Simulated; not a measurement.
# NbC (Niobocarbide) (Fm-3m): further runs, part 2 of 2

## (3) Single point, PBE

input.yaml

```yaml
crystal:
  lattice:
    - [0.0, 2.23455, 2.23455]
    - [2.23455, 0.0, 2.23455]
    - [2.23455, 2.23455, 0.0]
  atoms:
    - { symbol: Nb, position: [0.0, 0.0, 0.0] }
    - { symbol: C, position: [0.5, 0.5, 0.5] }
kpoints:
  mp_grid: { grid: [6, 6, 6] }
scf:
  occupations: { method: fermi_dirac, width: 0.03 }
hamiltonian:
  xc: pbe
  pseudopotentials: { kind: all_electron, lapw: { basis_error: 0.002 } }
output:
  forces: true
  stress: true
  eigenvalues: true
```

Potentials or basis: all-electron LAPW, scalar-relativistic.

The run is started by

```console
dft run input.yaml --threads 1 --pin off --max-ram 3072MiB --backend cpu --events-out ev --progress --plain --runs-dir out
```

Run time: 2.9 s. Hardware: 1 thread of Arm Neoverse V1, shared host; peak memory 0.22 GiB.

Results (log left out):

```
Free energy            : -104983.6918 eV
Pressure               : 2.9 GPa
Band gap on the k mesh : none (metal or under the smearing width)
```

Levels at points of the mesh, in eV from the Fermi level:
| k point | band 17 | band 18 | band 19 | band 20 | band 21 | band 22 |
| --- | --- | --- | --- | --- | --- | --- |
| (0.00, 0.00, 0.00) | -1.26 | -1.26 | -0.21 | -0.21 | -0.21 | 0.41 |
| (0.00, 0.00, -0.50) | -5.09 | -5.09 | 2.20 | 2.20 | 3.62 | 5.82 |
| (0.00, -0.50, -0.50) | -3.82 | -1.29 | -1.29 | 2.05 | 3.30 | 3.30 |

Caveat: the k mesh is coarse (spacing up to 0.41 Å⁻¹), so the values aren't converged; the k mesh is thin for a metal, which can move the energy by tens of meV per atom.

## (4) Single point, PBE

input.yaml

```yaml
crystal:
  lattice:
    - [0.0, 2.23455, 2.23455]
    - [2.23455, 0.0, 2.23455]
    - [2.23455, 2.23455, 0.0]
  atoms:
    - { symbol: Nb, position: [0.0, 0.0, 0.0] }
    - { symbol: C, position: [0.5, 0.5, 0.5] }
kpoints:
  mp_grid: { grid: [10, 10, 10] }
scf:
  occupations: { method: gaussian, width: 0.018 }
hamiltonian:
  xc: pbe
  pseudopotentials: { kind: all_electron, lapw: { basis_error: 0.001 } }
output:
  forces: true
  stress: true
  eigenvalues: true
```

Potentials or basis: all-electron LAPW, scalar-relativistic.

The run is started by

```console
dft run input.yaml --threads 1 --pin off --max-ram 3072MiB --backend cpu --events-out ev --progress --plain --runs-dir out
```

Standard output:

```text
Warning: RAYON_NUM_THREADS=1 ignored (pool sized by the plan → 1); use --threads N
LAPW: plane waves up to 8.701 Å⁻¹, error target 1.0e-3 eV per atom; small_component_spin mean_spin; C in spheres of 0.981 Å, 6 of its electrons in bands, Dirac shells []; Nb in spheres of 1.253 Å, 31 of its electrons in bands, Dirac shells [] (how accurate: hamiltonian.pseudopotentials.lapw.basis_error, Limitations)
Engine: dft, aarch64-unknown-linux-gnu
Pseudopotentials: kind: all_electron
Pseudopotential: Nb, LAPW, valence charge 31, lapw/all_electron/scalar/gaussian/Nb, Koelling and Harmon's equation, gaussian nucleus
Pseudopotential: C, LAPW, valence charge 6, lapw/all_electron/scalar/gaussian/C, Koelling and Harmon's equation, gaussian nucleus
Functional definition: PBE
  parameter kappa = 0.804
  parameter beta = 0.06672455060314922
  exchange = pbe_x(kappa = kappa, mu = beta*pi^2/3)
  correlation = pbe_c(beta = beta)
Crystal: 2 atoms, lattice volume = 22.315 Å³
Basis set: ecut = 288.4468983569325 eV, 259 PW (Γ), exchange–correlation at level 2
Bands: 23, of which v1, the nominal top of the filled ones, is band 19 counted from 1 (18 counted from 0)
Symmetry: 48 space group operations
Space group: Fm-3m (ITA 225), of the structure as read, at distance tolerance 2.8e-5 Å
k-points: 47 of 1000
Non-local potential: Nb, projectors of the file, none
Non-local potential: C, projectors of the file, none
Initial density: superposition of atomic densities (chi_scale 0.1, normalization cell, long waves kept (reshape's long-wave potential 0.00 eV rms))
Initial wavefunctions: plane waves of lowest kinetic energy (no species holds an atomic orbital)
Functional: x = pbe(κ = 0.804, μ = 0.2195149727645171), c = pbe(β = 0.06672455060314922)
iter 1 solved again at ethr=2.51e-2 eV; its pass at ethr=1.00e-1 eV (dr2=9.29e0 eV) is discarded
SCF iter   1: F=—  HF=-104987.390255 eV  |F-HF|=—  |Δ(HF+E_count)|=         —  Δρ=1.78e-1  dr2=9.29e0  ethr=2.51e-2  ⟨swp⟩=2.0  Hψ=6858  notcnv=0
preconditioner: auto → none  [insulator: Δε(μ)=0.049 eV  Ē_g=20.168 eV  σ=0.018 eV  W_gap=0.91  n_scr=14 (ndim 8)  ℏωp=30.4 eV  f_vac=0.000  D(μ)=0.63/eV (n_scr^D=0)  ε∞_Penn≈3.3]
SCF iter   2: F=—  HF=-104985.817490 eV  |F-HF|=—  |Δ(HF+E_count)|=    1.57e0  Δρ=1.30e-1  dr2=4.69e0  ethr=2.51e-2  ⟨swp⟩=3.0  Hψ=3176  notcnv=0
iter 3 solved again at ethr=2.90e-4 eV; its pass at ethr=1.27e-2 eV (dr2=1.07e-1 eV) is discarded
SCF iter   3: F=—  HF=-104983.717475 eV  |F-HF|=—  |Δ(HF+E_count)|=    2.10e0  Δρ=2.17e-2  dr2=1.07e-1  ethr=2.90e-4  ⟨swp⟩=2.0  Hψ=5424  notcnv=0
SCF iter   4: F=—  HF=-104983.708109 eV  |F-HF|=—  |Δ(HF+E_count)|=         —  Δρ=8.41e-3  dr2=1.73e-2  ethr=2.90e-4  ⟨swp⟩=2.0  Hψ=3459  notcnv=0  defer=1
the basis was enlarged: its passes take 157.2 KiB over the memory plan, 1 of 1 planned eigensolver slots
SCF iter   5: F=—  HF=-104983.694946 eV  |F-HF|=—  |Δ(HF+E_count)|=   1.32e-2  Δρ=7.80e-3  dr2=1.57e-2  ethr=4.69e-5  ⟨swp⟩=2.0  Hψ=3444  notcnv=0
SCF iter   6: F=—  HF=-104983.682855 eV  |F-HF|=—  |Δ(HF+E_count)|=   1.21e-2  Δρ=4.40e-4  dr2=5.33e-5  ethr=4.23e-5  ⟨swp⟩=2.0  Hψ=3382  notcnv=0
SCF iter   7: F=—  HF=-104983.682806 eV  |F-HF|=—  |Δ(HF+E_count)|=   4.84e-5  Δρ=1.01e-4  dr2=2.90e-6  ethr=1.44e-7  ⟨swp⟩=2.1  Hψ=3255  notcnv=0
SCF iter   8: F=-104983.682805 eV  HF=-104983.682805 eV  |F-HF|=3.16e-8  |Δ(HF+E_count)|=   1.36e-6  Δρ=7.11e-6  dr2=1.39e-8  ethr=7.85e-9  ⟨swp⟩=2.0  Hψ=3251  notcnv=0
SCF 1 converged in 8 iterations: F = -104983.682805 eV  dr2 = 1.39e-8
SCF converged after 8 iterations
Free energy (F): -104983.682805 eV
Harris-Foulkes:  -104983.682805 eV  (|F-HF|=3.16e-8)
Internal energy: -104983.682553 eV  (E = F + TS)
E sigma→0 (E₀):  -104983.682679 eV
Entropy (-TS):   -0.000252 eV (-0.126 meV/atom)
Fermi energy:    20.456068 eV
--- Per-component energies (eV) ---
  E_band       = -4992.661602
  E_kinetic    = 108576.087459
  E_xc         = -3387.637359
  E_electrostatic = -210172.132653  (all electrons and nuclei)
  E_smearing   = -0.000252  (= −TS)
  E_closure    = 0.000000  (closes the sum)
  E_atoms      = -104963.180947  (free atoms, spherical and without spin; not in F)
  Σ components = -104983.682805   (vs F -104983.682805, Δ=0.00e0)
  Basis errors (estimates in eV, not in F): energy 3.8e-4 per atom: plane waves 3.4e-4 (1.9e-4 summed), levels above the bands 0.0e0, relativity 3.2e-8, radial functions 4.3e-5, core shells 1.7e-13; eigenvalues (radial functions only) 2.6e-6; not estimated: angular momenta, meshes, grids; target (lapw.basis_error) 1.0e-3; muffin-tin radii C 0.981 Å, Nb 1.253 Å
--- Forces (eV/Å), atoms counted from 1 ---
  atom   1  Nb    -0.00000000     0.00000000     0.00000000
  atom   2  C      0.00000000    -0.00000000    -0.00000000
  max |Σ_I F_I| component: 3.62e-30 eV/Å
--- Stress (GPa, compression-positive) ---
        3.141137      -0.000000       0.000000
       -0.000000       3.141137      -0.000000
        0.000000      -0.000000       3.141137
  P = ⅓ Tr σ = 3.1411 GPa (31.411 kbar)
--- Band table (eV; the first three rows and the last of 47) ---
  k-point 0: bands = ["-415.4683", "-323.3507", "-323.3507", "-323.3507", "-245.1386", "-172.9399", "-172.9399", "-172.9399", "-172.9375", "-172.9375", "-35.1192", "-10.8376", "-10.8376", "-10.8376", "7.1838", "19.3060", "19.3060", "19.3060", "20.3929", "20.3929", "20.3929", "20.9692", "20.9692"]
  k-point 1: bands = ["-415.4683", "-323.3507", "-323.3507", "-323.3507", "-245.1386", "-172.9399", "-172.9399", "-172.9399", "-172.9375", "-172.9375", "-35.1091", "-10.9232", "-10.8456", "-10.8456", "7.4348", "18.3321", "18.6921", "18.6921", "19.8009", "19.8009", "20.8936", "22.6745", "22.6745"]
  k-point 2: bands = ["-415.4683", "-323.3507", "-323.3507", "-323.3507", "-245.1386", "-172.9399", "-172.9399", "-172.9399", "-172.9375", "-172.9375", "-35.0824", "-11.1416", "-10.8664", "-10.8664", "8.1312", "16.7539", "17.3575", "17.3575", "20.3966", "20.3966", "21.4584", "24.8344", "24.8344"]
  k-point 46: bands = ["-415.4683", "-323.3507", "-323.3507", "-323.3507", "-245.1386", "-172.9399", "-172.9399", "-172.9399", "-172.9375", "-172.9375", "-34.9762", "-11.4231", "-11.2840", "-11.1402", "9.2301", "16.1917", "16.2298", "16.3430", "21.3801", "22.8437", "23.8587", "25.3745", "26.3564"]
```

Run time: 7.2 s. Hardware: 1 thread of Arm Neoverse V1, shared host; peak memory 0.28 GiB.

Results:

```yaml
Free_energy: -104983.6828 eV
Pressure: 3.1 GPa
Band_gap_on_the_k_mesh: none (metal or under the smearing width)
```

## (5) Overview

| task | level | cell | k mesh | cutoff (eV) | smearing | basis error allowed | mesh quality | gap on the mesh (eV) | pressure (GPa) |
| --- | --- | --- | --- | --- | --- | --- | --- | --- | --- |
| relaxation of cell and atoms | RPBE+D4 | relaxed | 10 × 10 × 10 | - | fermi-dirac 0.05 eV | 0.001 eV/atom | not flagged | - | 0.0 |
| single point | PBE | as given | 6 × 6 × 6 | 266 | fermi-dirac 0.03 eV | 0.002 eV/atom | coarse | none | 2.9 |
| single point | PBE | as given | 10 × 10 × 10 | 288 | gaussian 0.018 eV | 0.001 eV/atom | not flagged | none | 3.1 |

Alike in all rows: potentials or basis all-electron LAPW, scalar-relativistic; no spin polarisation.

Caveats: some runs use coarse meshes; the k mesh is thin for a metal, which can move the energy by tens of meV per atom (some runs).

Compare energies only between runs with the same functional and basis.
